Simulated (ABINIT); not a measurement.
Crystal: BaSi2.

```xyz
3
Lattice="4.0620 0.0000 0.0000 -2.0310 3.5178 0.0000 0.0000 0.0000 5.4091" Properties=species:S:1:pos:R:3 pbc="T T T"
Ba    0.0000    0.0000    0.0000
Si    0.0000    2.3452    2.3571
Si    2.0310    1.1726    3.0520
```

The cell is a database's computed one.

Base run:

| Quantity | Value |
| --- | --- |
| Program | ABINIT 10.8.3 (patched build) |
| Functional | PBEsol |
| Potentials or basis | PseudoDojo NC SR PBEsol v0.4.1 standard |
| Cutoff | 490 eV |
| k mesh | 6 × 6 × 4 |
| Occupations | fermi-dirac, width 0.05 eV |
| Spin | no spin polarisation |

Its results: band gap on the k mesh none (metal or under the smearing width); pressure -2.4 GPa; largest force 0.136 eV/Å.

Q: The run is repeated on the same cell with these changes: functional from PBEsol to LDA; potentials or basis from PseudoDojo NC SR PBEsol v0.4.1 standard to PseudoDojo NC SR LDA v0.4.1 standard. What comes out?

A: Band gap on the k mesh none (metal or under the smearing width); pressure -3.8 GPa; largest force 0.122 eV/Å.

Caveats: this release of the barium file is off; the cutoff is short for stress, so the pressure is rough (some runs).

Wall times with 3 atoms in the input: PBEsol single point, 12 s on one thread of Arm Neoverse V2; LDA single point, 16 s on one thread of Arm Neoverse V1. Launch command: `abinit run.abi > log 2>&1`. The times give a sense of scale, and aren't a controlled comparison. The hosts were shared with other jobs.
